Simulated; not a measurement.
**⁹¹Zr nuclear quadrupole resonance in Zr₇N₄O₈**

Cell: a computed structure from the Materials Project (it need not be an observed phase).

Space group P-1 (No. 2); a = 6.2314, b = 6.2889, c = 6.4869 Å, α = 100.48°, β = 99.87°, γ = 99.13°.

| site | Wyckoff | site symmetry | x | y | z |
| --- | --- | --- | --- | --- | --- |
| Zr1 | 2i | 1 | 0.2789 | 0.1268 | 0.6193 |
| Zr2 | 1a | -1 | 0.0000 | 0.0000 | 0.0000 |
| Zr3 | 2i | 1 | 0.8408 | 0.3850 | 0.6782 |
| Zr4 | 2i | 1 | 0.6045 | 0.3245 | 0.1344 |
| N8 | 2i | 1 | 0.9311 | 0.0753 | 0.6827 |
| N9 | 2i | 1 | 0.5656 | 0.4061 | 0.8183 |
| O12 | 2i | 1 | 0.3232 | 0.0824 | 0.9524 |
| O13 | 2i | 1 | 0.5777 | 0.1690 | 0.4071 |
| O14 | 2i | 1 | 0.9440 | 0.3281 | 0.1082 |
| O15 | 2i | 1 | 0.1842 | 0.4288 | 0.5695 |

One atom of each set is listed.

All values are calculated (DFT, r2SCAN, plane waves and PAW, scalar-relativistic, 500 eV cutoff, Γ-centred 4×4×4 k-points, Fermi–Dirac smearing 0.02 eV), not measured.

⁹¹Zr: I = 5/2, Q = -176.0 mb (year-2017 value). Static lattice, zero field.

(1) Predict the zero-field ⁹¹Zr lines of each site.

Results:

(1) For I = 5/2 and η = 0 the lines are 3|C_Q|/20 and twice that; η pulls their ratio below 2. At large η the states mix, and weaker lines appear at sums of the main ones; lines under 5 % of the strongest are left out.

| site | atoms | V_zz (10²¹ V/m²) | C_Q (MHz) | η | line frequencies (MHz) |
| --- | --- | --- | --- | --- | --- |
| Zr1 | 2 | 10.08 | -42.9 | 0.29 | 7.02, 12.7 |
| Zr2 | 1 | 12.82 | -54.5 | 0.54 | 10.4, 15.6 |
| Zr3 | 2 | 8.76 | -37.3 | 0.21 | 5.86, 11.1 |
| Zr4 | 2 | -7.48 | 31.8 | 0.69 | 6.79, 8.87, 15.7 |

At this cell the r2SCAN pressure is -7 GPa, so with r2SCAN the cell would shrink if it were relaxed. The entry's cell may itself be off. The largest force is 0.3 eV/Å, so the atoms aren't at the calculated equilibrium and relaxing them would move these values. Without spin–orbit coupling (the program notes it for Zr) the gradients can shift by some per cent, and by up to a factor of two, as the program warns.

Run time: the run behind this (19 atoms in its input) took 2.9 min of wall time on one thread of Arm Neoverse V1. The command was `dft run input.yaml --threads 1 --pin off --max-ram 2560MiB --backend cpu --events-out ev --progress --plain --runs-dir out`. The host was shared with other jobs. The program was a development build.
